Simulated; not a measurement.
TePt:

```xyz
4
Lattice="4.2629 0.0000 0.0000 -2.1314 3.6918 0.0000 0.0000 0.0000 5.6618" Properties=species:S:1:pos:R:3 pbc="T T T"
Pt    0.0000    0.0000    0.0000
Pt    0.0000    0.0000    2.8309
Te    0.0000    2.4612    1.4154
Te    2.1314    1.2306    4.2463
```

Measurements of this composition are mostly on another form, of space group No. 166.

Base run:

```yaml
Program: an electronic-structure code
Functional: PBEsol
Potentials_or_basis: all-electron LAPW, scalar-relativistic
Cutoff: 239 eV
Density_cutoff: 955 eV
Basis_error_allowed: 0.002 eV/atom
k_mesh: 7 × 7 × 5
Occupations: fermi-dirac, width 0.05 eV
Spin: no spin polarisation
```

Its results: pressure -4.9 GPa.

Problem. The run is repeated on the same cell with these changes: functional from PBEsol to r2SCAN. What comes out?

Solution. Pressure -2.0 GPa.

Not every run made on this cell is shown here.

Wall time of the runs with 4 atoms in the input: PBEsol band structure, 13 s; r2SCAN band structure, 14 s. They ran on 2 threads of AMD EPYC 9R45 (Zen 5). Each time covers all that its run computed. The hosts were shared with other jobs. The program was a development build.
